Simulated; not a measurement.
Runs of the program on KFeF3. Symmetry: Pm-3m, No. 221, cubic system. Conventional cell: a = 4.120 Å, b = 4.120 Å, c = 4.120 Å, α = 90.00°, β = 90.00°, γ = 90.00°. Fe (site symmetry m-3m) is surrounded by 6 F at 2.06 Å. Around K (site symmetry m-3m) lie 12 F at 2.91 Å. F (site symmetry 4/mmm) is surrounded by 2 Fe at 2.06 Å.

```csv
task,level,spin,U,cell,hubbard projectors,double counting,gap on the mesh (eV),pressure (GPa),moment (μB),relaxed volume (Å³/atom)
relaxation of cell and atoms,RPBE+D3(BJ),"collinear, ferromagnetic start",-,relaxed,-,-,none,0.0,4.00,13.31
relaxation of cell and atoms,LDA,"collinear, ferromagnetic start",-,relaxed,-,-,none,0.0,4.00,12.83
single point,PBE+U,off,Fe d U = 5 eV,as given,ortho-atomic (the default),fll (the default),3.85,(a),-,-
relaxation of cell and atoms,RPBE+D4,"collinear, ferromagnetic start",-,relaxed,-,-,none,0.0,4.00,(b)
```

Alike in all rows: potentials or basis built-in PAW; k mesh 5 × 5 × 5; cutoff (eV) 420; smearing fermi-dirac 0.05 eV.

Question: Estimate the missing entries.

Answer: (a) -4.1; (b) 14.83.

Caveats: the plane-wave basis is chosen anew once the cell has moved, so the energies of steps on either side of that aren't comparable (some runs); a cell with one magnetic atom can't hold antiferromagnetic order, which such compounds often take (some runs); semilocal functionals often make such compounds metallic where correlation or magnetic order opens a gap, which also shifts bond lengths (some runs); the PAW data sets come from PBE, with cores solved anew for the run's functional, which leaves a small shift of forces and pressure (some runs); pairwise dispersion overbinds metals, which lowers pressure and volume (some runs); odd divisions of the mesh miss points on the zone boundary, where band edges often lie, so the gap on the mesh can be too wide (some runs).

A k mesh can miss the band edges.

A gap of «none» marks a metal or a gap under the smearing width.

Wall times with 5 atoms in the input: PBE+U single point, 2.1 s; RPBE+D3(BJ) cell relaxation, 13 s; LDA cell relaxation, 14 s; RPBE+D4 cell relaxation, 19 s. They ran on 2 threads of Arm Neoverse V2. Launch command: `dft run input.yaml --threads 2 --pin off --max-ram 5632MiB --backend cpu --events-out ev --progress --plain --runs-dir out`. Each time covers all that its run computed. The hosts were shared with other jobs. The program was a development build.
